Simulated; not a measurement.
**Settings compared: Cu2WS4**

Input:

```yaml
crystal:
  lattice:
    - [-2.76192073, 2.76192073, 5.10792084]
    - [2.76192073, -2.76192073, 5.10792084]
    - [2.76192073, 2.76192073, -5.10792084]
  atoms:
    - { symbol: W, position: [0.0, 0.0, 0.0] }
    - { symbol: Cu, position: [0.0, 0.5, 0.5] }
    - { symbol: Cu, position: [0.5, 0.0, 0.5] }
    - { symbol: S, position: [0.357, 0.357, 0.4762] }
    - { symbol: S, position: [0.643, 0.1192, 0.0] }
    - { symbol: S, position: [0.8808, 0.8808, 0.5238] }
    - { symbol: S, position: [0.1192, 0.643, 0.0] }
kpoints:
  mp_grid: { grid: [5, 5, 5], shift: [0, 0, 0] }
magnetization:
  spin_polarized: true
scf:
  occupations: { method: fermi_dirac, width: 0.0249 }
hamiltonian:
  pseudopotentials: { kind: paw }
  xc: r2scan
basis:
  ecutwfc: 500
output:
  forces: true
  stress: true
  eigenvalues: true
```

Launch command:

```bash
dft run input.yaml --threads 1 --pin off --max-ram 2560MiB --backend cpu --events-out ev --progress --plain --runs-dir out
```

Origin of the cell: a database entry, scaled a little.

Output of this run (shortened):

```
band count auto-derived: 48 (N_el = 76.0; filled up to band 38; 46 by the electrons, moments and atoms)
Pseudopotentials: kind: paw
Pseudopotential: W, paw, valence charge 14, recommended cutoff 500 eV (meta_gga), W.paw
Pseudopotential: Cu, paw, valence charge 19, recommended cutoff 500 eV (meta_gga), Cu.paw
Pseudopotential: S, paw, valence charge 6, recommended cutoff 500 eV (meta_gga), S.paw
Functional definition: r2SCAN
  exchange = r2scan_x(k0 = k0, k1 = k1, a1 = a1)
  correlation = r2scan_c
Crystal: 7 atoms, lattice volume = 155.857 Å³
Basis set: ecut = 500 eV, 3995 PW (Γ), exchange–correlation on 192×192×192 points (64 copies of the dense FFT grid, shifted against one another)
Bands: 48, of which v1, the nominal top of the filled ones, is band 38 counted from 1 (37 counted from 0)
[… 12 lines left out …]
Initial density: superposition of atomic densities (chi_scale 0.1, normalization cell, long waves kept (reshape's long-wave potential 0.00 eV rms))
Functional: x = r2scan, c = r2scan; τ floored in thin density (d = 2e-4 eV/Å³)
SCF iter   1: F=—  HF=-27287.332027 eV  Δρ=2.41e-2  dr2=4.53e0  dr2_τ=4.43e-2  dr2_m=0.00e0  M=0.000 μB ∫|m|=0.000 μB
SCF iter   2: F=—  HF=-27286.841225 eV  Δρ=1.53e-2  dr2=1.34e0  dr2_τ=2.06e-2  dr2_m=0.00e0  M=0.000 μB ∫|m|=0.000 μB  defer=85
SCF iter   3: F=—  HF=-27282.416959 eV  Δρ=4.56e-2  dr2=4.18e0  dr2_τ=1.22e-1  dr2_m=1.66e0  M=3.672 μB ∫|m|=3.674 μB  defer=85
SCF iter   4: F=—  HF=-27286.023460 eV  Δρ=3.34e-2  dr2=6.19e-1  dr2_τ=6.08e-2  dr2_m=1.45e0  M=0.000 μB ∫|m|=0.527 μB  defer=61
SCF iter   5: F=—  HF=-27286.404105 eV  Δρ=2.58e-2  dr2=3.36e-1  dr2_τ=5.30e-3  dr2_m=6.26e-1  M=0.000 μB ∫|m|=0.390 μB  defer=129
[… 4 lines left out …]
SCF iter  10: F=—  HF=-27286.793600 eV  Δρ=7.65e-4  dr2=3.17e-3  dr2_τ=7.17e-6  dr2_m=0.00e0  M=0.000 μB ∫|m|=0.000 μB  defer=87
SCF iter  11: F=—  HF=-27286.793249 eV  Δρ=1.80e-4  dr2=2.60e-4  dr2_τ=1.22e-5  dr2_m=0.00e0  M=0.000 μB ∫|m|=0.000 μB  defer=87
SCF iter  12: F=—  HF=-27286.793279 eV  Δρ=3.53e-5  dr2=7.19e-6  dr2_τ=6.00e-8  dr2_m=0.00e0  M=0.000 μB ∫|m|=0.000 μB  defer=87
SCF iter  13: F=—  HF=-27286.793315 eV  Δρ=3.17e-5  dr2=4.78e-6  dr2_τ=9.90e-9  dr2_m=0.00e0  M=0.000 μB ∫|m|=0.000 μB  defer=87
SCF iter  14: F=-27286.793315 eV  HF=-27286.793314 eV  Δρ=3.14e-6  dr2=5.79e-8  dr2_τ=1.64e-9  dr2_m=0.00e0  M=0.000 μB ∫|m|=0.000 μB
SCF 1 converged in 14 iterations: F = -27286.793315 eV  dr2 = 5.79e-8
SCF converged after 14 iterations
Magnetization: 0.0000 μB (38.0000 up, 38.0000 down)
Absolute magnetization: 0.0000 μB (∫|ρ↑−ρ↓|)
Spin contamination: 0.0000 ħ² per cell (⟨S²⟩ above its minimum at these occupations)
Per-site moments (μB) at R_I (Å): [(0.0, 0.916368), (0.0, 0.949481), (0.0, 0.949481), (0.0, 0.916368), (0.0, 0.916368), (0.0, 0.916368), (0.0, 0.916368)]
Free energy (F): -27286.793315 eV
Harris-Foulkes:  -27286.793314 eV  (|F-HF|=3.61e-8)
Internal energy: -27286.793315 eV  (E = F + TS)
E sigma→0 (E₀):  -27286.793315 eV
Fermi energy:    6.913441 eV
--- Per-component energies (eV) ---
  E_band       = -1487.703657
  E_kinetic    = 1473.089657
  E_local      = -15529.437338  (includes V_loc(G=0)·N_el)
  E_nonlocal   = 914.423084
  E_hartree    = 6816.977169
  E_xc         = -779.875275
  E_vxc        = -882.287798  (∫ρ·V_xc dr)
  E_paw        = -14393.485172  (= ΣΔE_a)
  E_vpaw       = -1146.690666  (= ΣTr[D̂ρ^β])
  E_aug_tail   = 0.000246  (compensation charges beyond the density's cutoff)
  E_vtau       = 49.260949  (kinetic-family band-sum trace: ∫τ·v_τ [+ j·A + Jᵃ·Aᵃ] dr)
  E_ewald      = -5786.856454
  E_core_change = -1.629232  (= ΣΔE_core)
  E_smearing   = -0.000000  (= −TS)
[… 4 lines left out …]
  atom   3  Cu    -0.000000    -0.000000     0.000000
  atom   4  S      0.096916     0.096916     0.529089
  atom   5  S      0.096916    -0.096916    -0.529089
  atom   6  S     -0.096916    -0.096916     0.529089
  atom   7  S     -0.096916     0.096916    -0.529089
  max |Σ_I F_I| component: 1.11e-16 eV/Å
--- Stress (GPa, compression-positive) ---
       -0.511330       0.000000       0.000000
        0.000000      -0.511330      -0.000000
        0.000000      -0.000000       2.748106
  P = ⅓ Tr σ = 0.5751 GPa (5.751 kbar)
```

The same input was run again with these changes:

1. `scf.mixing.algorithm` default → anderson; `scf.mixing.beta` default → 0.2
2. `hamiltonian.dispersion` default → d3bjatm; `basis.ecutwfc` 500 → "350 eV"; `scf.mixing.preconditioner` default → kerker
3. `kpoints.mp_grid.shift` [0, 0, 0] → [0.5, 0.5, 0.5]; `kpoints.mp_grid.grid` [5, 5, 5] → [8, 8, 8]
4. `hamiltonian.xc` r2scan → revpbe; `scf.occupations.method` fermi_dirac → methfessel_paxton; `scf.occupations.width` 0.0249 → 0.15

```json
{"run": "base", "end": "converged", "SCF iterations": "14", "P (GPa)": "0.58", "max force component (eV/Å)": "0.529", "moment (μB)": "0.00", "ΔE(σ→0) (meV/atom)": "0"}
{"run": "1", "end": "converged", "SCF iterations": "20", "P (GPa)": "0.58", "max force component (eV/Å)": "0.529", "moment (μB)": "0.00", "ΔE(σ→0) (meV/atom)": "0.00"}
{"run": "2", "end": "converged", "SCF iterations": "15", "P (GPa)": "-0.23", "max force component (eV/Å)": "0.539", "moment (μB)": "0.00", "ΔE(σ→0) (meV/atom)": "–"}
{"run": "3", "end": "converged", "SCF iterations": "14", "P (GPa)": "0.58", "max force component (eV/Å)": "0.529", "moment (μB)": "0.00", "ΔE(σ→0) (meV/atom)": "0.00"}
{"run": "4", "end": "converged", "SCF iterations": "14", "P (GPa)": "4.47", "max force component (eV/Å)": "0.826", "moment (μB)": "0.00", "ΔE(σ→0) (meV/atom)": "–"}
```

Energies are compared only where functional, datasets, charge and starting cell are the same.

Not properties of the system: run 2 (too coarse or loose: `basis.ecutwfc` = "350 eV").

Caveats of the base run: no spin-orbit coupling, though heavy elements are present; spin is on but no moment was typed.

Run 2: the cutoff lies below the datasets' advice.
Run 4: forces of this functional can be a tenth off on datasets made under PBE.

The base run ran for 64 s on 1 thread of AMD EPYC 7R43 64-Core Processor (Zen 3) (shared host), peak memory 1 GiB, from the program's own first density.
